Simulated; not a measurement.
**S on an O site in HfO2, calculated**

All numbers are calculated (PBE, no spin polarisation, no spin-orbit coupling; PAW set soft_2, 420 eV, k-mesh 2×2×2 shifted by half a step), not measured.

The relaxed host crystal (Kohn–Sham gap 4.04 eV):

```cif
data_structure
_symmetry_space_group_name_H-M 'P 1'
_symmetry_Int_Tables_number 1
_cell_length_a 5.1609
_cell_length_b 5.2121
_cell_length_c 5.3519
_cell_angle_alpha 90.000
_cell_angle_beta 99.666
_cell_angle_gamma 90.000
_cell_volume 141.92
loop_
_atom_site_label
_atom_site_type_symbol
_atom_site_fract_x
_atom_site_fract_y
_atom_site_fract_z
_atom_site_occupancy
Hf1 Hf 0.27573 0.45706 0.70837 1
Hf2 Hf 0.72427 0.95706 0.79163 1
Hf3 Hf 0.72427 0.54294 0.29163 1
Hf4 Hf 0.27573 0.04294 0.20837 1
O1 O 0.44918 0.74279 0.97665 1
O2 O 0.55082 0.24279 0.52335 1
O3 O 0.55082 0.25721 0.02335 1
O4 O 0.44918 0.75721 0.47665 1
O5 O 0.06712 0.32865 0.34842 1
O6 O 0.93288 0.82865 0.15158 1
O7 O 0.93288 0.67135 0.65158 1
O8 O 0.06712 0.17135 0.84842 1
```

Supercell of 24 atoms, rows of the matrix [[1,0,1],[-1,1,0],[-1,-1,0]] times the cell vectors; S on an O site at (0.449, 0.743, 0.977) in fractions of the cell above. Atoms are relaxed at the host's cell.

Distances from the S atom (Å), by shell of the perfect crystal:

| shell | perfect crystal | relaxed, charge 0 |
| --- | --- | --- |
| 2 Hf | 2.16 (2.16 to 2.17) | 2.36 (2.29 to 2.43) |
| 2 Hf | 2.27 | 2.39 (2.34 to 2.44) |
| 2 O | 2.57 (2.55 to 2.59) | 2.73 (2.70 to 2.77) |

```csv
charge,gap of the cell on the mesh (eV),carriers
0,3.74,none in the bands
```

On this mesh the host's own supercell has a gap of 4.31 eV.

Formation energy of the neutral defect: 5.75 eV, taking atoms from and to the elements' standard states (no corrections for gases), so it belongs to those chemical potentials alone.

Relaxed cell at charge 0:

```
HfO2 S_O charge 0
1.0
     4.2678    0.0000    5.2715
    -5.1609    5.2121    0.0054
    -5.1609   -5.2121    0.0054
Hf S O
8 1 15
Direct
  0.6856 0.9209 0.4989
  0.7111 0.4438 0.9861
  0.7766 0.9970 0.0415
  0.8005 0.5156 0.5555
  0.2856 0.5484 0.0029
  0.3090 0.0672 0.5217
  0.2228 0.5078 0.4394
  0.2101 0.9828 0.9475
  0.9723 0.1541 0.4137
  0.9779 0.6326 0.8929
  0.5183 0.6035 0.3584
  0.5248 0.1066 0.8633
  0.0238 0.3658 0.1029
  0.0229 0.8570 0.6129
  0.4654 0.8815 0.1265
  0.4921 0.4082 0.6376
  0.3402 0.8115 0.4763
  0.3449 0.2991 0.9698
  0.1621 0.5372 0.6937
  0.1519 0.0239 0.1959
  0.6488 0.6892 0.0210
  0.6566 0.1958 0.5327
  0.8428 0.9622 0.8062
  0.8539 0.4881 0.3028
```

Caveats: semilocal functionals make gaps too small, which shifts levels too; small supercell, so energies and levels can be off by tenths of an eV; only one start was made, so other minima are possible.

Sulfur pushes all four listed Hf neighbours outward, the nearer pair most, so that the two shells almost merge at 2.36 and 2.39 Å. This is the size effect expected when sulfide replaces the smaller oxide ion. The Hf–S contacts nevertheless remain short compared with those in hafnium sulfides, which suggests that the surrounding oxide keeps the sulfur under compression. The nearest oxygens, at 2.70 Å or more, are too distant for S–O bonds, so the sulfur is not sulfite- or sulfate-like.

The substitution is isovalent, which explains the absence of carriers. The gap falls from 4.31 to 3.74 eV on the same mesh, probably because filled S 3p states, less tightly bound than O 2p, lie above the oxide valence band. The formation energy of 5.75 eV fits the loss of strong, highly ionic Hf–O bonding together with the misfit strain; at a fixed sulfur potential, oxygen-poor conditions would lower it. Whether the sulfur traps a hole can't be decided from the neutral state alone.

Cost: 5 of the runs behind this (inputs of 12 to 24 atoms) took 1.9 to 33 s of wall time each (median 27 s), on 8 threads of Arm Neoverse V1. Among them: PBE single point (24 atoms), 1.9 s; PBE cell relaxation (2 runs, 12 atoms), 27 to 28 s each; PBE relaxation (24 atoms), 33 s. Launch command: `dft run input.yaml --threads 8 --pin off --max-ram 16384MiB --backend cpu --events-out ev --progress --plain --runs-dir out`. This isn't a like-for-like benchmark. The machines were shared with other jobs. The program was a development build.
